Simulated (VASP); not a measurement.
# TiSe (P6_3/mmc) in VASP: further runs

The runs below take TiSe through single point, with PBE.

All numbers are computed with VASP 6.6.1; they aren't measurements. Logs are shortened: lines on timing, memory, paths and dates and some standing lists are left out, and cuts for length are marked.

## (1) The crystal as given

The structure is hexagonal, space group P6_3/mmc (No. 194). Conventional cell: a = 3.559 Å, b = 3.559 Å, c = 6.220 Å, α = 90.00°, β = 90.00°, γ = 120.00°. Se (site symmetry -6m2) has 6 Ti at 2.58 Å as nearest neighbours. Ti (site symmetry -3m) is surrounded by 6 Se at 2.58 Å.

## (2) Single point, PBE

Contents of INCAR:

```
PREC     = Accurate       # precision mode
ENCUT    = 300            # plane-wave cutoff, eV
EDIFF    = 1E-6           # SCF threshold, eV
ISMEAR   = 0              # smearing method
SIGMA    = 0.05           # smearing width, eV
LREAL    = F              # projectors in reciprocal space
LASPH    = T              # aspherical terms in the spheres
NELM     = 100            # most SCF steps
ALGO     = Normal         # electronic algorithm
ISIF     = 2              # what is computed and relaxed
LWAVE    = F              # write WAVECAR
LCHARG   = F              # write CHGCAR
GGA      = PE             # functional
ADDGRID  = F
```

Contents of KPOINTS:

```
Automatic mesh
0
Gamma
  6 6 3
```

Contents of POSCAR:

```
TiSe
1.0
    3.5590000000      0.0000000000      0.0000000000
   -1.7795000000      3.0821844121      0.0000000000
    0.0000000000      0.0000000000      6.2200000000
Se Ti
2 2
Direct
    0.6666666667      0.3333333333      0.7500000000
    0.3333333333      0.6666666667      0.2500000000
    0.0000000000      0.0000000000      0.5000000000
    0.0000000000      0.0000000000      0.0000000000
```

Potentials or basis: VASP PAW PBE potentials, release 64 (Se, Ti_sv).

Launch:

```sh
cat potpaw_PBE.64/Se/POTCAR potpaw_PBE.64/Ti_sv/POTCAR > POTCAR
mpirun -np 1 vasp_std > vasp.out
```

OUTCAR:

```text
PREC = Accurate
   ENCUT = 300
   EDIFF = 1E-6
   ISMEAR = 0
   LREAL = F
   LASPH = T
   NELM = 100
   ISIF = 2
   GGA = PE

 Found     14 irreducible k-points:

 Following reciprocal coordinates:
            Coordinates               Weight
  0.000000  0.000000  0.000000      1.000000
  0.166667 -0.000000  0.000000      6.000000
  0.333333 -0.000000  0.000000      6.000000
  0.500000 -0.000000  0.000000      3.000000
  0.166667  0.166667  0.000000      6.000000
  0.333333  0.166667  0.000000     12.000000
   k-points           NKPTS =     14   k-points in BZ     NKDIM =     14   number of bands    NBANDS=     22
   number of dos      NEDOS =    301   number of ions     NIONS =      4
   total plane-waves  NPLWV =  14400
   dimension x,y,z NGX =    20 NGY =   20 NGZ =   36
   dimension x,y,z NGXF=    40 NGYF=   40 NGZF=   72
   ions per type =               2   2
   NGX,Y,Z   is equivalent  to a cutoff of   9.34,  9.34,  9.62 a.u.
   NGXF,Y,Z  is equivalent  to a cutoff of  18.68, 18.68, 19.24 a.u.
 SYSTEM =  unknown system
   PREC   = accura    normal or accurate (medium, high low for compatibility)
   ISTART =      0    job   : 0-new  1-cont  2-samecut
   ICHARG =      2    charge: 1-file 2-atom 10-const
   ISPIN  =      1    spin polarized calculation?
   LNONCOLLINEAR =      F non collinear calculations
   LSORBIT =      F    spin-orbit coupling
   LASPH  =      T    aspherical Exc in radial PAW
   ENCUT  =  300.0 eV  22.05 Ry    4.70 a.u.   5.03  5.03  8.78*2*pi/ulx,y,z
   NELM   =    100;   NELMIN=  2; NELMDL= -5     # of ELM steps
   EDIFF  = 0.1E-05   stopping-criterion for ELM
[... 18 lines left out ...]
     AMIX     =   0.40;   BMIX     =  1.00
     AMIX_MAG =   1.60;   BMIX_MAG =  1.00
  volume/ion in A,a.u.               =      17.06       115.11
  Fermi-wavevector in a.u.,A,eV,Ry     =   1.322868  2.499859 23.809937  1.749981
  Thomas-Fermi vector in A             =   2.452518
   LORBIT       =      0    0 simple, 1 ext, 2 COOP (PROOUT), +10 PAW based schemes
   GGA     = PE    functional components
[... 5 lines left out ...]
 non-spin polarized calculation
 Gauss-broadening in eV      SIGMA  =   0.05
  energy-cutoff  :      300.00
  volume of cell :       68.23
 maximum number of plane-waves:       825
 NGX is ok and might be reduce to    20
   NGX =  9   NGY =  9   NGZ = 17

 number of electron      36.0000018 magnetization

 Free energy of the ion-electron system (eV)
  ---------------------------------------------------
  ext. energy  EPLUGINS =         0.00000000
  ---------------------------------------------------
  free energy    TOTEN  =       -26.81810258 eV

  energy without entropy =      -26.81177479  energy(sigma->0) =      -26.81493869

 E-fermi :   8.8200     XC(G=0): -11.3257

 val. band max:        8.7916051581   @ k =   0.1667  -0.0000   0.3333
 cond. band min:       8.8545723347   @ k =   0.3333   0.1667   0.0000
 fundamental gap:      0.0629671766
 Fermi energy:         8.8200169626

 k-point     1 :       0.0000    0.0000    0.0000
  band No.  band energies     occupation
      1     -48.5043      2.00000
      2     -48.4836      2.00000
      3     -24.9302      2.00000
      4     -24.8221      2.00000
      5     -24.8221      2.00000
      6     -24.7976      2.00000
[... 14 lines left out ...]
     21       8.4422      2.00000
     22      10.0278      0.00000

 k-point     2 :       0.1667   -0.0000    0.0000
  band No.  band energies     occupation
      1     -48.5024      2.00000
      2     -48.4818      2.00000
      3     -24.9237      2.00000
      4     -24.8480      2.00000
      5     -24.8282      2.00000
      6     -24.8191      2.00000
[... 14 lines left out ...]
     21       9.3615      0.00000
     22       9.9822      0.00000

 k-point     3 :       0.3333   -0.0000    0.0000
  band No.  band energies     occupation
      1     -48.4986      2.00000
      2     -48.4781      2.00000
      3     -24.9099      2.00000
      4     -24.8964      2.00000
      5     -24.8610      2.00000
      6     -24.8395      2.00000
[... 14 lines left out ...]
     21       9.9314      0.00000
     22      10.0027      0.00000

 k-point     4 :       0.5000   -0.0000    0.0000
  band No.  band energies     occupation
      1     -48.4967      2.00000
      2     -48.4763      2.00000
      3     -24.9230      2.00000
      4     -24.9007      2.00000
      5     -24.8818      2.00000
      6     -24.8448      2.00000
[... 14 lines left out ...]
     21      10.1412      0.00000
     22      10.2757      0.00000

 k-point     5 :       0.1667    0.1667    0.0000
  band No.  band energies     occupation
      1     -48.4996      2.00000
      2     -48.4791      2.00000
      3     -24.9127      2.00000
      4     -24.8802      2.00000
      5     -24.8468      2.00000
      6     -24.8413      2.00000
[... 14 lines left out ...]
     21       9.7875      0.00000
     22       9.8274      0.00000

 k-point     6 :       0.3333    0.1667    0.0000
  band No.  band energies     occupation
      1     -48.4967      2.00000
      2     -48.4763      2.00000
      3     -24.9101      2.00000
      4     -24.9008      2.00000
      5     -24.8709      2.00000
      6     -24.8581      2.00000
[... 14 lines left out ...]
     21      10.0342      0.00000
     22      10.2095      0.00000

 [... further k-points ...]

------------------------ aborting loop because EDIFF is reached ----------------------------------------

  FORCE on cell =-STRESS in cart. coord.  units (eV):
  Direction    XX          YY          ZZ          XY          YZ          ZX
  --------------------------------------------------------------------------------------
  -------------------------------------------------------------------------------------
  Total        0.7684141      0.7684141      4.1119285      0.0000000      0.0000000      0.0000000
  in kB       18.0438389     18.0438389     96.5559734      0.0000000      0.0000000      0.0000000
  external PRESSURE =      44.2145504 kB  Pullay stress =       0.0000000 kB

 VOLUME and BASIS-vectors are now :
 -----------------------------------------------------------------------------
  energy-cutoff  :      300.00
  volume of cell :       68.23
      direct lattice vectors                 reciprocal lattice vectors
     3.559000000  0.000000000  0.000000000     0.280977803  0.162222610  0.000000000
    -1.779500000  3.082184412  0.000000000     0.000000000  0.324445220  0.000000000
     0.000000000  0.000000000  6.220000000     0.000000000  0.000000000  0.160771704

 POSITION                                       TOTAL-FORCE (eV/Angst)
 -----------------------------------------------------------------------------------
      1.77950      1.02739      4.66500        -0.000000      0.000000      0.000000
     -0.00000      2.05479      1.55500         0.000000     -0.000000      0.000000
      0.00000      0.00000      3.11000        -0.000000      0.000000      0.000000
      0.00000      0.00000      0.00000        -0.000000      0.000000      0.000000
 -----------------------------------------------------------------------------------
    total drift:                               -0.000000      0.000000     -0.000000

  FREE ENERGIE OF THE ION-ELECTRON SYSTEM (eV)
  ---------------------------------------------------
  free  energy   TOTEN  =       -26.8181025820 eV

  energy  without entropy=      -26.8117747881  energy(sigma->0) =      -26.81493869
```

Wall time 15 s (1 thread of AMD EPYC 7R43 (Zen 3), shared host); peak memory 0.1 GiB.

These settings aren't checked as converged: the numbers below hold their error.

Results:

```yaml
Free_energy: -26.8181 eV
Band_gap_on_the_k_mesh: none (metal or under the smearing width)
```

Caveat: the cutoff is under 1.25 times the usual one of these potentials, so pressure, stress and relaxed cells hold a basis-set (Pulay) error.

## (3) Single point, PBE

INCAR, as its differences from that of step 2:

```diff
@@ -1,3 +1,3 @@
 PREC     = Accurate       # precision mode
-ENCUT    = 300            # plane-wave cutoff, eV
+ENCUT    = 400            # plane-wave cutoff, eV
 EDIFF    = 1E-6           # SCF threshold, eV
```

Contents of KPOINTS:

```
Automatic mesh
0
Gamma
  5 5 3
```

POSCAR is that of step 2.

Potentials or basis: VASP PAW PBE potentials, release 64 (Se, Ti_sv).

Launch:

```sh
cat potpaw_PBE.64/Se/POTCAR potpaw_PBE.64/Ti_sv/POTCAR > POTCAR
mpirun -np 1 vasp_std > vasp.out
```

Wall time 16 s (1 thread of AMD EPYC 7R43 (Zen 3), shared host); peak memory 0.12 GiB.

The run converged, but some of its settings lie outside the range that counts as converged, so its numbers aren't taken as properties of the crystal.

Results:

* Free energy: -26.8137 eV
* Pressure: 4.4 GPa
* Band gap on the k mesh: none (metal or under the smearing width)

Caveat: the k mesh is coarse (spacing up to 0.41 Å⁻¹), so the values aren't converged.

## (4) Single point, PBE

INCAR, as its differences from that of step 3:

```diff
@@ -1,3 +1,3 @@
 PREC     = Accurate       # precision mode
-ENCUT    = 400            # plane-wave cutoff, eV
+ENCUT    = 350            # plane-wave cutoff, eV
 EDIFF    = 1E-6           # SCF threshold, eV
```

Contents of KPOINTS:

```
Automatic mesh
0
Gamma
  6 6 3
```

POSCAR is that of step 3.

Launch:

```sh
cat potpaw_PBE.64/Se/POTCAR potpaw_PBE.64/Ti_sv/POTCAR > POTCAR
mpirun -np 1 vasp_std > vasp.out
```

Run time: 18 s. Hardware: 1 thread of AMD EPYC 7R43 (Zen 3), shared host; peak memory 0.12 GiB.

The run converged, but some of its settings lie outside the range that counts as converged, so its numbers aren't taken as properties of the crystal.

Results:

| Property | Result |
| --- | --- |
| Free energy | -26.8177 eV |
| Pressure | 4.2 GPa |
| Band gap on the k mesh | none (metal or under the smearing width) |

## (5) Single point, PBE

INCAR, as its differences from that of step 4:

```diff
@@ -1,3 +1,3 @@
 PREC     = Accurate       # precision mode
-ENCUT    = 350            # plane-wave cutoff, eV
+ENCUT    = 500            # plane-wave cutoff, eV
 EDIFF    = 1E-6           # SCF threshold, eV
```

Contents of KPOINTS:

```
Automatic mesh
0
Gamma
  5 5 3
```

POSCAR is that of step 4.

Potentials or basis: VASP PAW PBE potentials, release 64 (Se, Ti_sv).

Launch:

```sh
cat potpaw_PBE.64/Se/POTCAR potpaw_PBE.64/Ti_sv/POTCAR > POTCAR
mpirun -np 1 vasp_std > vasp.out
```

OUTCAR:

```text
PREC = Accurate
   ENCUT = 500
   EDIFF = 1E-6
   ISMEAR = 0
   LREAL = F
   LASPH = T
   NELM = 100
   ISIF = 2
   GGA = PE

 Found     10 irreducible k-points:

 Following reciprocal coordinates:
            Coordinates               Weight
  0.000000  0.000000  0.000000      1.000000
  0.200000 -0.000000  0.000000      6.000000
  0.400000  0.000000  0.000000      6.000000
  0.200000  0.200000  0.000000      6.000000
  0.400000  0.200000  0.000000      6.000000
  0.000000  0.000000  0.333333      2.000000
   k-points           NKPTS =     10   k-points in BZ     NKDIM =     10   number of bands    NBANDS=     22
   number of dos      NEDOS =    301   number of ions     NIONS =      4
   total plane-waves  NPLWV =  37632
   dimension x,y,z NGX =    28 NGY =   28 NGZ =   48
   dimension x,y,z NGXF=    56 NGYF=   56 NGZF=   96
   ions per type =               2   2
   NGX,Y,Z   is equivalent  to a cutoff of  13.08, 13.08, 12.83 a.u.
   NGXF,Y,Z  is equivalent  to a cutoff of  26.16, 26.16, 25.66 a.u.
 SYSTEM =  unknown system
   PREC   = accura    normal or accurate (medium, high low for compatibility)
   ISTART =      0    job   : 0-new  1-cont  2-samecut
   ICHARG =      2    charge: 1-file 2-atom 10-const
   ISPIN  =      1    spin polarized calculation?
   LNONCOLLINEAR =      F non collinear calculations
   LSORBIT =      F    spin-orbit coupling
   LASPH  =      T    aspherical Exc in radial PAW
   ENCUT  =  500.0 eV  36.75 Ry    6.06 a.u.   6.49  6.49 11.34*2*pi/ulx,y,z
   NELM   =    100;   NELMIN=  2; NELMDL= -5     # of ELM steps
   EDIFF  = 0.1E-05   stopping-criterion for ELM
   LREAL  =      F    real-space projection
   EDIFFG = 0.1E-04   stopping-criterion for IOM
   NSW    =      0    number of steps for IOM
   IBRION =     -1    ionic relax: 0-MD 1-quasi-New 2-CG
   NFREE  =      0    steps in history (QN), initial steepest desc. (CG)
   ISIF   =      2    stress and relaxation
   ISYM   =      2    0-nonsym 1-usesym 2-fastsym
   POTIM  = 0.5000    time-step for ionic-motion
   TEBEG  =    0.0;   TEEND  =   0.0 temperature during run
   PSTRESS=    0.0 pullay stress
   NELECT =      36.0000    total number of electrons
   NUPDOWN=      -1.0000    fix difference up-down
   EMIN   =  10.00;   EMAX   =-10.00  energy-range for DOS
   EFERMI =   0.00;   METHOD = LEGACY
   ISMEAR =     0;   SIGMA  =   0.05  broadening in eV -4-tet -1-fermi 0-gaus
   EFERMI_NEDOS =   21; number of points for ismear=-14 and -15
   IALGO  =     38    algorithm
   IMIX   =      4    mixing-type and parameters
     AMIX     =   0.40;   BMIX     =  1.00
     AMIX_MAG =   1.60;   BMIX_MAG =  1.00
  volume/ion in A,a.u.               =      17.06       115.11
  Fermi-wavevector in a.u.,A,eV,Ry     =   1.322868  2.499859 23.809937  1.749981
  Thomas-Fermi vector in A             =   2.452518
   LORBIT       =      0    0 simple, 1 ext, 2 COOP (PROOUT), +10 PAW based schemes
   GGA     = PE    functional components
   LHFCALC =     F    Hartree Fock is set to
   AEXX    =    0.0000 exact exchange contribution
   IVDW    =     0    specifies the selected vdW correction
   LEPSILON=     F    determine dielectric tensor
   LRPA    =     F    only Hartree local field effects (RPA)
 non-spin polarized calculation
 Gauss-broadening in eV      SIGMA  =   0.05
  energy-cutoff  :      500.00
  volume of cell :       68.23
 maximum number of plane-waves:      1751
 NGX is ok and might be reduce to    28
   NGX = 13   NGY = 13   NGZ = 23

 number of electron      35.9999994 magnetization

 Free energy of the ion-electron system (eV)
  ---------------------------------------------------
  ext. energy  EPLUGINS =         0.00000000
  ---------------------------------------------------
  free energy    TOTEN  =       -26.81817508 eV

  energy without entropy =      -26.80638677  energy(sigma->0) =      -26.81228092

 E-fermi :   8.8285     XC(G=0): -11.3254

 val. band max:        8.8271049318   @ k =   0.2000   0.2000   0.3333
 cond. band min:       8.8310112277   @ k =   0.2000  -0.0000   0.0000
 fundamental gap:      0.0039062959
 Fermi energy:         8.8285004787

 k-point     1 :       0.0000    0.0000    0.0000
  band No.  band energies     occupation
      1     -48.5493      2.00000
      2     -48.5288      2.00000
      3     -24.9323      2.00000
      4     -24.8568      2.00000
      5     -24.8568      2.00000
      6     -24.8328      2.00000
[... 14 lines left out ...]
     21       8.4188      2.00000
     22      10.0164      0.00000
[... 102 lines left out ...]
  band No.  band energies     occupation
      1     -48.5442      2.00000
      2     -48.5340      2.00000
      3     -24.8749      2.00000
      4     -24.8509      2.00000
      5     -24.8509      2.00000
      6     -24.8388      2.00000
[... 14 lines left out ...]
     21       9.1668      0.00000
     22       9.8053      0.00000

 [... further k-points ...]

------------------------ aborting loop because EDIFF is reached ----------------------------------------

  FORCE on cell =-STRESS in cart. coord.  units (eV):
  Direction    XX          YY          ZZ          XY          YZ          ZX
  --------------------------------------------------------------------------------------
  -------------------------------------------------------------------------------------
  Total        0.6706408      0.6706408      4.5792688      0.0000000      0.0000000      0.0000000
  in kB       15.7479323     15.7479323    107.5300205      0.0000000      0.0000000      0.0000000
  external PRESSURE =      46.3419617 kB  Pullay stress =       0.0000000 kB

 VOLUME and BASIS-vectors are now :
 -----------------------------------------------------------------------------
  energy-cutoff  :      500.00
  volume of cell :       68.23
      direct lattice vectors                 reciprocal lattice vectors
     3.559000000  0.000000000  0.000000000     0.280977803  0.162222610  0.000000000
    -1.779500000  3.082184412  0.000000000     0.000000000  0.324445220  0.000000000
     0.000000000  0.000000000  6.220000000     0.000000000  0.000000000  0.160771704

 POSITION                                       TOTAL-FORCE (eV/Angst)
 -----------------------------------------------------------------------------------
      1.77950      1.02739      4.66500         0.000000      0.000000      0.000000
     -0.00000      2.05479      1.55500         0.000000     -0.000000      0.000000
      0.00000      0.00000      3.11000        -0.000000      0.000000      0.000000
      0.00000      0.00000      0.00000        -0.000000      0.000000      0.000000
 -----------------------------------------------------------------------------------
    total drift:                               -0.000000      0.000000     -0.000000

  FREE ENERGIE OF THE ION-ELECTRON SYSTEM (eV)
  ---------------------------------------------------
  free  energy   TOTEN  =       -26.8181750769 eV

  energy  without entropy=      -26.8063867688  energy(sigma->0) =      -26.81228092
```

Run time: 24 s. Hardware: 1 thread of AMD EPYC 7R43 (Zen 3), shared host; peak memory 0.15 GiB.

These settings aren't checked as converged: the numbers below hold their error.

Results:

```
Free energy            : -26.8182 eV
Pressure               : 4.6 GPa
Band gap on the k mesh : none (metal or under the smearing width)
```

Caveat: the k mesh is coarse (spacing up to 0.41 Å⁻¹), so the values aren't converged.

## (6) Single point, PBE

INCAR, as its differences from that of step 5:

```diff
@@ -1,3 +1,3 @@
 PREC     = Accurate       # precision mode
-ENCUT    = 500            # plane-wave cutoff, eV
+ENCUT    = 400            # plane-wave cutoff, eV
 EDIFF    = 1E-6           # SCF threshold, eV
```

Contents of KPOINTS:

```
Automatic mesh
0
Gamma
  6 6 3
```

POSCAR is that of step 5.

Potentials or basis: VASP PAW PBE potentials, release 64 (Se, Ti_sv).

Launch:

```sh
cat potpaw_PBE.64/Se/POTCAR potpaw_PBE.64/Ti_sv/POTCAR > POTCAR
mpirun -np 1 vasp_std > vasp.out
```

It took 21 s on 1 thread of AMD EPYC 7R43 (Zen 3), shared host; peak memory 0.12 GiB.

These settings aren't checked as converged: the numbers below hold their error.

What came out:

* Free energy: -26.8216 eV
* Pressure: 4.3 GPa
* Band gap on the k mesh: none (metal or under the smearing width)

## (7) For comparison

An earlier run on the cell as given: functional PBEsol; potentials or basis VASP PAW PBE potentials, release 64 (Se, Ti_sv); cutoff 520 eV; k mesh 9 × 9 × 5; occupations fermi-dirac, width 0.05 eV; no spin polarisation.

- Pressure: -0.4 GPa
- Band gap on the k mesh: none (metal or under the smearing width)
